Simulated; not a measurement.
Something may be wrong with this calculation of NiH2O2.

Contents of run.py:

```python
import json

import ase.io
import numpy as np

import dft as az

atoms = ase.io.read("NiH2O2.xyz")
atoms.set_initial_magnetic_moments([1.0, 0.0, 0.0, 0.0, 0.0])

calculation = (
    az.Crystal.from_ase(atoms)
    .calculation()
    .kpoints(8, 8, 5)
    .functional("pbesol", dispersion="d4")
    .pseudopotentials(kind="paw")
    .hubbard(projectors="all-electron-atomic", double_counting="amf")
    .hubbard("Ni", "d", u_eff=4.5)
    .spin("collinear")
    .scf(max_iterations=5, extra_bands=12)
    .occupations(method="fermi_dirac", width=0.15)
    .band_structure(path=(((-0.5, 0.5, 0.0), (0.0, 0.0, 0.0), (0.0, 0.0, 0.5)), ((-0.5, 0.5, 0.5), (0.0, 0.0,
        0.0), (0.5, 0.0, -0.5)), ((0.0, 0.5, -0.5), (0.0, 0.0, 0.0), (0.5, 0.0, 0.0)), ((0.0, 0.5, 0.0), (0.0, 0.0,
        0.0))), intervals=14)
    .forces()
    .stress()
    .band_table(publish=True)
)
outcome = calculation.run(threads=2, events_out="events.jsonl")

report = outcome.report
for line in open("events.jsonl"):
    event = json.loads(line)
    if event["event"] == "scf_iter":
        d = event["data"]
        print(f"SCF {d['iter']:3d}  HF = {d['harris_foulkes_ev']:.6f} eV  dr2 = {d['dr2_ev']:.2e} eV")
    elif event["event"] in ("relax_step", "md_step"):
        d = event["data"]
        print(f"{event['event']} {d['step']:3d}  E = {d['lagrangian_ev']:.6f} eV")
np.set_printoptions(precision=5, suppress=True, linewidth=110)
print("converged:", report["converged"], "after", report["n_iterations"], "iterations")
print(f"free energy {report['free_energy_ev']:.6f} eV, Fermi level {report['fermi_energy_ev']:.4f} eV")
for key in ("band_edges_ev", "magnetization_mub", "site_moments_mub", "site_moments_nc_mub", "forces_ev_ang",
                "stress_gpa"):
    if report.get(key) is not None:
        print(key, np.array(report[key]), sep="\n")
```

NiH2O2.xyz

```xyz
5
Lattice="3.1488000000 0.0021660000 -0.0292900000 -1.5725240000 2.6953400000 -0.0232580000 -0.0431470000 -0.0644720000 4.5945750000" Properties=species:S:1:pos:R:3 pbc="T T T"
Ni     0.0000000000      0.0000000000      0.0000000000
O      1.5411678826      0.8492994882      3.5780836692
O     -0.0080388826      1.7837345118      0.9639433308
H      1.5514541274      0.8646696130      2.4827369892
H     -0.0183251274      1.7683643870      2.0592900108
```

Potentials or basis: built-in PAW.

The run is started by

```bash
$ python run.py
```

Output:

```text
DeckWarning: basis.ecutwfc = 420 eV, auto-derived from the records' recommended cutoffs: set by Ni (normal level)
PlacementWarning: RAYON_NUM_THREADS=2 ignored (pool sized by the plan → 2); use plan(threads=…)
Traceback (most recent call last):
  File "run.py", line 29, in <module>
  [frames inside libraries left out]
dft.NonConvergedError: did not converge after 5 iterations: onsite_residual = 1.38e0 (threshold 1.00e-7), under the density mixer `msr1`, which `scf.mixing.algorithm: auto` chose by the deck's other keys (type `scf.mixing.algorithm: msr1` to keep it); raise `scf.max_iter`, which need not help a stalled SCF, or adjust the mixing (`scf.mixing`) or, under a smearing, its width (`scf.occupations.width`, in either direction: another width is another result); this SCF holds its density and magnetisation to the symmetry operations that it keeps, and cannot end on a state that breaks one of them: if the state sought breaks one, re-run with `crystal.symmetry.detect: false`, without `crystal.symmetry.time_reversal: true`, on a non-collinear deck whose state breaks time reversal, with `crystal.symmetry.time_reversal: false` beside it (there exact exchange or a DFT+U term alone can polarise the run; a magnetic state wants starting moments), where the deck allows it (that run may end on another state, and need not converge either); this run sums exchange and correlation on more points than the dense box has (`basis.xc_grid`), where a deck that converges on the dense box may not converge: try another level (where the key is left out runs that use forces, runs that use the stress, dielectric runs by a finite field, finite-displacement phonons, runs of phonons.displacement_patterns under a GGA or a meta-GGA, phonons by method: dfpt, dielectric runs by the response, runs on support functions, runs on PAW files under a meta-GGA or a hybrid on one, runs at kind: all_electron or under a hybrid on a GGA, runs under a text's formulas of a gradient, and runs on PAW files that evaluate rPW86 or Becke's exchange or LYP's correlation can take a finer level, which can go by the root key accuracy; a number is taken as typed), or, where it is served, `1`, the dense box, on which forces and the stress change with where the atoms sit on the grid; a lower level also moves a field's Born charges, by the response (dielectric, § Limitations, in the input reference) or by a finite field; under a meta-GGA, try another mixer (`scf.mixing.algorithm: anderson` or `broyden`); mind that the stability of the state on which such a run converges can go unchecked at the default of `scf.lower_state_search`; see `basis.xc_grid`, Limitations — the other mixer that `auto` picks from is left to try (`scf.mixing.algorithm: broyden`); it can need more iterations, either can converge an SCF that the other leaves open, and the two can end on different states; the input reference at `scf.mixing.algorithm` says more, and from which start to try it
```

Question: Diagnose the run.

Answer: The calculation stopped without meeting its thresholds. The input holds a flaw that was put in on purpose: too few SCF iterations.

Run time: the PBEsol+D4+U band structure behind this (5 atoms in its input) lasted 21 s of wall time on 2 threads of Arm Neoverse N1. The host was shared, and the program was a development build.
